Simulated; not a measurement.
Charge transition levels of the Pb on the Mg site in MgS, term by term

Method: DFT PBE, scalar-relativistic, plane waves, PAW. Run with 420 eV cutoff, 2×2×2 k-mesh, shifted by half a step, Gaussian smearing of 0.01 eV, collinear spin in charge +1 alone.

Host crystal, relaxed:

```
Mg S
1.0
     0.00000    2.84861    2.84861
     2.84861    0.00000    2.84861
     2.84861    2.84861    0.00000
Mg S
1 1
Cartesian
  0.0000 0.0000 0.0000
  4.2729 4.2729 4.2729
```

The Pb on the Mg site was set at (0.000, 0.000, 0.000) of the host cell, in a supercell of 32 sites (740 Å³), relaxed at fixed cell in each charge q. The host's Kohn–Sham gap is 3.37 eV and its static dielectric constant 6.7 (mean). For each charge: the supercell's free energy over the neutral one with q electrons exchanged at the valence band top, F(q) − F(0) + qE_v; the image-charge term; and the term that aligns the potential far from the defect with the host's.

Spin-orbit coupling is left out, which matters for the bands and energies of heavy elements.

```csv
q,F(q) − F(0) + qE_v (eV),image charge (eV),alignment (eV)
+2,-3.121,1.369,0.652
+1,-1.604,0.342,0.373
0,0.000,0.000,0.000
```

Problem. Add the terms and find the levels between neighbouring charges, ε(q/q′) = [A(q′) − A(q)]/(q − q′), with and without the two corrections.

Solution. A(q): -1.100 eV for +2, -0.889 eV for +1, 0.000 eV for 0.
| level | corrected (eV over E_v) | uncorrected (eV) |
| --- | --- | --- |
| (+2/+1) | 0.21 | 1.52 |
| (+1/0) | 0.89 | 1.60 |

As a check, a point charge in a simple cubic cell of this volume has q²αe²/(2εL) = 0.336 q² eV (e² = 14.40 eV Å, α = 2.837, L = 9.04 Å); the shape of the real cell can change it somewhat. The term grows as q², so it pushes donor levels down and acceptor levels up. The program doubts the alignment for q = +2, +1, so levels beside it are uncertain by about that term.

Problem. Which of these charges is lowest with the Fermi level at the valence band top, at mid-gap and at the conduction band bottom?

Solution. The line A(q) + qE_F that lies lowest gives the charge: +2 at E_F = 0.00 eV, 0 at E_F = 1.69 eV, 0 at E_F = 3.37 eV. Charges beyond those computed could lie lower near the band edges.

Problem. The neutral defect forms at 2.67 eV with atoms taken from and returned to the elements. What are the formation energies at those three Fermi levels, and what share of sites would hold the defect at 1200 K with E_F at mid-gap, if the host still stood at that temperature?

Solution. E_f = E_f(0) + A(q) + qE_F = 1.57, 2.67, 2.67 eV. In the dilute limit the share is exp(−E_f/k_BT) = exp(−2.666/0.1034) = 6.4×10⁻¹², leaving out degeneracy and vibrational entropy. Both elements stand at their elemental potentials, a limit that the host or competing compounds often put out of reach. The small cell and the narrow Kohn–Sham gap leave errors of tenths of an eV or more, which change the share by orders of magnitude.

This zinc-blende form isn't the usual stable structure of the compound.

Cost: 7 of the runs behind this took 3.5 to 99 s of wall time each (median 25 s), on 1 to 10 threads of Arm Neoverse V1 or Intel Xeon Platinum 8259CL (Skylake/Cascade Lake), where recorded. Of these: PBE single point, 11 s on 4 threads; PBE relaxation (3 runs), 42 to 99 s each on 4 threads. Launch command of the longest: `dft run input.yaml --threads 4 --pin off --max-ram 6144MiB --backend cpu --events-out ev --progress --plain --runs-dir out`. This isn't a like-for-like benchmark. Some machines were shared, and the program was a development build.
